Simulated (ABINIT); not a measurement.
ScF3:

```
Sc F
1.0
     4.01245    0.00000    0.00000
     0.00000    4.01245    0.00000
     0.00000    0.00000    4.01245
Sc F
1 3
Direct
  0.00000 0.00000 0.00000
  0.00000 0.00000 0.50000
  0.00000 0.50000 0.00000
  0.50000 0.00000 0.00000
```

Base run:

* Program: ABINIT 10.8.3 (patched build)
* Functional: WC
* Potentials or basis: JTH PAW PBE v2.0
* Cutoff: 626 eV
* k mesh: 7 × 7 × 7
* Occupations: fermi-dirac, width 0.05 eV
* Spin: no spin polarisation

Its results: band gap on the k mesh 6.31 eV, indirect (least direct gap 6.81 eV); pressure 1.0 GPa.

Task: The run is repeated on the same cell with these changes: functional from WC to revPBE. What comes out?

Result: Band gap on the k mesh 6.42 eV, indirect (least direct gap 6.91 eV); pressure 6.1 GPa.

revPBE binds less tightly than WC, so the same cell stands under more pressure.

Caveats: the PAW data sets were made with another functional, which shifts forces and pressure a little; the atomic spheres overlap.

Wall-clock times with 4 atoms in the input: revPBE band structure, 88 s; WC band structure, 1.8 min. They ran on one thread of Arm Neoverse V2. Launch command: `abinit run.abi > log 2>&1`. Each time covers all that its run computed. The hosts were shared, so the times are rough.
